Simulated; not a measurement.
Ca3P2O8: gradients before and after relaxing the atoms

Start: a COD entry, taken as it stands.

Space group R-3m:H (No. 166); a = 5.2487, c = 18.6735 Å, γ = 120.00°.

| site | Wyckoff | site symmetry | x | y | z |
| --- | --- | --- | --- | --- | --- |
| Ca1 | 3a | -3m | 0.0000 | 0.0000 | 0.0000 |
| Ca2 | 6c | 3m | 0.0000 | 0.0000 | 0.2036 |
| P | 6c | 3m | 0.0000 | 0.0000 | 0.4052 |
| O6 | 6c | 3m | 0.0000 | 0.0000 | 0.3235 |
| O8 | 18h | .m | 0.8409 | 0.1591 | 0.4327 |

One atom of each set is listed; the run and its k-mesh use a cell of 13 atoms with edges of 6.92, 6.92, 6.92 Å.

The numbers come from a DFT calculation (PBE, plane waves and PAW, scalar-relativistic, 420 eV cutoff, Γ-centred 5×5×5 k-points, Fermi–Dirac smearing 0.02 eV).

The largest force at the start is 1.1 eV/Å. Relaxing the ions at fixed cell moves them by 0.021 Å at most (atom 8, O) and 0.015 Å rms. End positions:

Ca1 (0.0000, 0.0000, 0.0000)
Ca2 (0.0000, 0.0000, 0.2033)
P (0.0000, 0.0000, 0.4050)
O6 (0.0000, 0.0000, 0.3229)
O8 (0.8387, 0.1613, 0.4331)

```json
{"site": "Ca1", "moved (Å)": "0.000", "first shell before": "6 O at 2.44 Å", "first shell after": "6 O at 2.43 Å", "V_zz before (10²¹ V/m²)": "-4.54", "η before": "0.00"}
{"site": "Ca2", "moved (Å)": "0.006", "first shell before": "10 O at 2.24–2.69 Å", "first shell after": "10 O at 2.23–2.69 Å", "V_zz before (10²¹ V/m²)": "-3.82", "η before": "0.00"}
{"site": "P", "moved (Å)": "0.003", "first shell before": "4 O at 1.53 Å", "first shell after": "4 O at 1.53–1.56 Å", "V_zz before (10²¹ V/m²)": "-0.58", "η before": "0.00"}
{"site": "O6", "moved (Å)": "0.012", "first shell before": "1 P at 1.53 Å, 1 Ca at 2.24 Å, angle 180°", "first shell after": "1 P at 1.53 Å, 1 Ca at 2.23 Å, angle 180°", "V_zz before (10²¹ V/m²)": "8.02", "η before": "0.00"}
{"site": "O8", "moved (Å)": "0.021", "first shell before": "1 P at 1.53 Å", "first shell after": "1 P at 1.56 Å", "V_zz before (10²¹ V/m²)": "7.35", "η before": "0.32"}
```

(1) How do the gradients change?

## Answers

(1) 

```
site  V_zz after  η after  change of V_zz
 Ca1       -4.80     0.00           -0.26
 Ca2       -3.93     0.00           -0.11
   P       -0.83     0.00           -0.25
  O6        8.35     0.00           +0.33
  O8        7.96     0.29           +0.61
```

The largest change of V_zz is on O8, from 7.35 to 7.96. In per cent, |V_zz| changes by +3 to +6 on Ca, +43 on P, +4 to +8 on O (all sites that start above 0.5).

Of two timed runs behind this (inputs of 13 atoms), the shorter took 7.3 s of wall time and the longer 23 s, on one thread of Intel Xeon Platinum 8488C (Sapphire Rapids). Launch command: `dft run input.yaml --threads 1 --pin off --max-ram 2560MiB --backend cpu --events-out ev --progress --plain --runs-dir out`. The hosts were shared with other jobs. The program was a development build.
